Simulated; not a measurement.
**InPt under changes of volume**

One of the cells (18.774 Å³/atom); the others are scaled copies at fixed shape and fractional positions:

```
CELL_PARAMETERS angstrom
1.58244 0.91362 4.32863
-1.58244 0.91362 4.32863
0.00000 -1.82725 4.32863
ATOMIC_POSITIONS crystal
Pt 0.00000 0.00000 0.00000
In 0.50000 0.50000 0.50000
```

The cell comes from a database or a generator and needn't be the stable form of this composition.

* Program: an electronic-structure code
* Functional: PBE
* Potentials or basis: built-in PAW
* Cutoff: 420 eV (not typed: the program's choice for these potentials)
* k mesh: 10 × 10 × 10
* Occupations: fermi-dirac, width 0.05 eV
* Spin: no spin polarisation

```tsv
volume (Å³/atom)	energy over the lowest point (meV/atom)	pressure (GPa)
17.648	28.11	9.1
18.023	11.22	5.5
18.399	2.17	2.4
18.774	0.00	-0.4
19.150	?	?
19.525	13.07	-4.9
19.901	26.90	-6.8
```

Problem. What does the run at 19.150 Å³/atom give?

Solution. Energy over the lowest point 3.89 meV/atom; pressure -2.8 GPa.

Worked out: A Birch-Murnaghan fit of order 3 (a polynomial in V^(-2/3)) to the other rows has its minimum at 18.71 Å³/atom with B0 = V·E''(V) = 131 GPa and B' = 5.6 at fixed shape and positions, which overstates the stiffness. It gives 3.90 meV/atom at 19.150 Å³/atom, against the run's 3.89, and -dE/dV = -2.8 GPa, against -2.8.

Energies are extrapolated to zero smearing.

Time and hardware: 7 timed runs behind this (PBE single point; inputs of 2 atoms) needed 2.5 to 4.8 s of wall time each (median 3.8 s), on one thread of Intel Xeon at 2.3 GHz. Launch command: `dft run input.yaml --threads 1 --pin off --max-ram 3584MiB --backend cpu --events-out ev --progress --plain --runs-dir out`. The hosts were shared with other jobs. The program was a development build.
